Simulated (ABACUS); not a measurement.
# LaBi under changes of volume

One of the cells (35.368 Å³/atom); the others are scaled copies at fixed shape and fractional positions:

```xyz
2
Lattice="0.0000 3.2825 3.2825 3.2825 0.0000 3.2825 3.2825 3.2825 0.0000" Properties=species:S:1:pos:R:3 pbc="T T T"
Bi    3.2825    3.2825    3.2825
La    0.0000    0.0000    0.0000
```

| Item | Value |
| --- | --- |
| Program | ABACUS 3.10.1 |
| Functional | PBE |
| Potentials or basis | PseudoDojo NC SR 0.4.1 PBE standard |
| Cutoff | 1510 eV |
| Density cutoff | 6041 eV |
| Basis | plane waves |
| k mesh | 7 × 7 × 7 |
| Occupations | fermi-dirac, width 0.05 eV |
| Spin | no spin polarisation |

```tsv
volume (Å³/atom)	energy over the lowest point (meV/atom)	pressure (GPa)
33.246	65.04	6.2
33.954	40.78	4.8
34.661	22.72	3.4
35.368	10.27	2.2
36.076	2.87	1.1
36.783	0.00	0.2
37.490	?	?
```

Task: What does the run at 37.490 Å³/atom give?

Result: Energy over the lowest point 1.22 meV/atom; pressure -0.7 GPa.

Worked out: A Birch-Murnaghan fit of order 3 (a polynomial in V^(-2/3)) to the other rows has its minimum at 36.91 Å³/atom, just outside them, with B0 = V·E''(V) = 48 GPa and B' = 4.3. It gives 1.26 meV/atom at 37.490 Å³/atom, against the run's 1.22, and -dE/dV = -0.7 GPa, against -0.7.

Energies are extrapolated to zero smearing.

Run times: 7 timed runs behind this (PBE equation of state; inputs of 2 atoms) took 31 to 36 s of wall time each (median 35 s), on 4 MPI ranks of Intel Xeon Platinum 8259CL (Skylake/Cascade Lake). Launch command: `OMP_NUM_THREADS=1 mpirun -np 4 abacus > log`. The hosts were shared with other jobs.
